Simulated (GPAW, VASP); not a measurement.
This is a calculation of ZrO2 for VASP 6.6.1. Measurements of this composition are mostly on another form, of space group No. 14.

Contents of INCAR:

```
PREC = Accurate
ENCUT = 520
EDIFF = 1E-7
ISMEAR = -1
SIGMA = 0.05
LREAL = F
LASPH = T
NELM = 100
ALGO = Normal
ISIF = 2
LWAVE = F
LCHARG = F
LMAXMIX = 4
LDAU = T
LDAUTYPE = 2
LDAUL = 2 -1
LDAUU = 8 0
LDAUJ = 0 0
LDAUPRINT = 1
GGA = PE
```

KPOINTS

```
Automatic mesh
0
Gamma
  4 4 4
```

POSCAR

```
ZrO2
1.0
    5.2600000000      0.0000000000      0.0000000000
    0.0000000000      5.0680000000      0.0000000000
    0.0000000000      0.0000000000      5.0770000000
Zr O
4 8
Direct
    0.5300000000      0.7330000000      0.2500000000
    0.4700000000      0.2670000000      0.7500000000
    0.0300000000      0.2670000000      0.2500000000
    0.9700000000      0.7330000000      0.7500000000
    0.7290000000      0.4630000000      0.5000000000
    0.2710000000      0.5370000000      0.0000000000
    0.2290000000      0.5370000000      0.5000000000
    0.7710000000      0.4630000000      0.0000000000
    0.8610000000      0.9320000000      0.3940000000
    0.1390000000      0.0680000000      0.8940000000
    0.3610000000      0.0680000000      0.3940000000
    0.6390000000      0.9320000000      0.8940000000
```

Potentials or basis: VASP PAW PBE potentials, release 64 (Zr_sv, O).

Command:

```console
$ cat potpaw_PBE.64/Zr_sv/POTCAR potpaw_PBE.64/O/POTCAR > POTCAR
$ mpirun -np 1 vasp_std > vasp.out
```

Set up the same calculation for GPAW 26.7.0 (ASE script). Potentials or basis there: GPAW PAW data sets (gpaw-data 1.2.1), cutoff 800 eV.

As run (cutoffs and basis follow the program's own potentials, and thresholds, step limits or extra output files can differ):

The input run.py:

```python
from ase.dft.bandgap import bandgap
from ase.io import read, write
from ase.units import GPa
from gpaw import GPAW, PW

atoms = read('POSCAR')

calc = GPAW(mode=PW(800),
            xc='PBE',
            kpts={'size': (4, 4, 4), 'gamma': True},
            occupations={'name': 'fermi-dirac', 'width': 0.05},
            setups={'Zr': ':d,8.0'},
            nbands=82,
            convergence={'density': 1e-05, 'energy': 1e-05},
            maxiter=150,
            txt='gpaw.txt')
atoms.calc = calc
energy = atoms.get_potential_energy()
forces = atoms.get_forces()
stress = atoms.get_stress()
calc.write('gs.gpw')
write('result.traj', atoms)
print(f'Energy: {energy:.6f} eV')
print('Forces (eV/A):')
print(forces.round(4))
print('Stress (GPa):', (stress / GPa).round(3))
print('Fermi level:', round(calc.get_fermi_level(), 4), 'eV')
print(f'Gap: {bandgap(calc)[0]:.4f} eV, direct: {bandgap(calc, direct=True)[0]:.4f} eV')
```

The input POSCAR:

```
ZrO2
1.0
    5.2600000000      0.0000000000      0.0000000000
    0.0000000000      5.0680000000      0.0000000000
    0.0000000000      0.0000000000      5.0770000000
Zr O
4 8
Direct
    0.5300000000      0.7330000000      0.2500000000
    0.4700000000      0.2670000000      0.7500000000
    0.0300000000      0.2670000000      0.2500000000
    0.9700000000      0.7330000000      0.7500000000
    0.7290000000      0.4630000000      0.5000000000
    0.2710000000      0.5370000000      0.0000000000
    0.2290000000      0.5370000000      0.5000000000
    0.7710000000      0.4630000000      0.0000000000
    0.8610000000      0.9320000000      0.3940000000
    0.1390000000      0.0680000000      0.8940000000
    0.3610000000      0.0680000000      0.3940000000
    0.6390000000      0.9320000000      0.8940000000
```

Potentials or basis: GPAW PAW data sets (gpaw-data 1.2.1), pw.

Launch:

```sh
$ OMP_NUM_THREADS=1 python run.py
```

Both were run:

|  | VASP | GPAW |
| --- | --- | --- |
| Pressure | 25.9 GPa | 23.2 GPa |
| Largest force | 0.701 eV/Å | 0.738 eV/Å |

The two runs disagree by more than potentials and bases usually give (in gap, levels, pressure or energy); the cause wasn't traced.

The cell lies far from this level's equilibrium.

How U acts hangs on each program's projectors.

Pressure is positive in compression.

Wall times: PBE+U single point in GPAW, 15 min on one thread of Arm Neoverse N1. Each time covers all that its run computed. The hosts were shared, so the times are rough.
